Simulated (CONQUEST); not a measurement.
## GaAs under changes of volume

One of the cells (22.590 Å³/atom); the others are scaled copies at fixed shape and fractional positions:

```
As Ga
1.0
     3.99777    0.00000    0.00000
     0.00000    3.99777    0.00000
     0.00000    0.00000    5.65370
As Ga
2 2
Direct
  0.00000 0.50000 0.25000
  0.50000 0.00000 0.75000
  0.00000 0.00000 0.00000
  0.50000 0.50000 0.50000
```

- Program: CONQUEST 1.3
- Functional: PBEsol
- Potentials or basis: PseudoDojo NC PBEsol, DZP, grid of 40 × 40 × 60 points
- k mesh: 7 × 7 × 5
- Occupations: fermi-dirac, width 0.05 eV
- Spin: no spin polarisation

```tsv
volume (Å³/atom)	energy over the lowest point (meV/atom)	pressure (GPa)	gap on the mesh (eV)
21.234	?	?	?
21.686	14.69	4.0	0.82
22.138	5.64	2.4	0.65
22.590	0.76	1.0	0.48
23.041	0.00	-0.5	0.33
23.493	3.46	-1.9	0.18
23.945	10.21	-2.9	none
```

**Question.** What does the run at 21.234 Å³/atom give?

**Answer.** Energy over the lowest point 28.89 meV/atom; pressure 6.2 GPa; gap on the mesh 1.00 eV.

Worked out: A Birch-Murnaghan fit of order 3 (a polynomial in V^(-2/3)) to the other rows has its minimum at 22.89 Å³/atom with B0 = V·E''(V) = 71 GPa (rough, since the energies scatter). It gives 28.44 meV/atom at 21.234 Å³/atom, against the run's 28.89, and -dE/dV = 5.7 GPa, against 6.2.

Energies are extrapolated to zero smearing.

Caveats: the basis of atomic orbitals isn't converged, which shifts pressures, moduli and gaps; an odd mesh through Γ misses points on the zone boundary, where band edges often lie (some runs); the run breaks the cell's symmetry a little (some runs). Spin-orbit coupling on As, Ga is left out.

A gap of «none» marks a metal or a gap under the smearing width.

Time and hardware: 7 timed runs behind this (PBEsol equation of state) needed 38 to 47 s of wall time each (median 45 s), on one thread of AMD EPYC 9R45 (Zen 5). Launch command: `OMP_NUM_THREADS=1 Conquest`. The hosts were shared, so the times are rough.
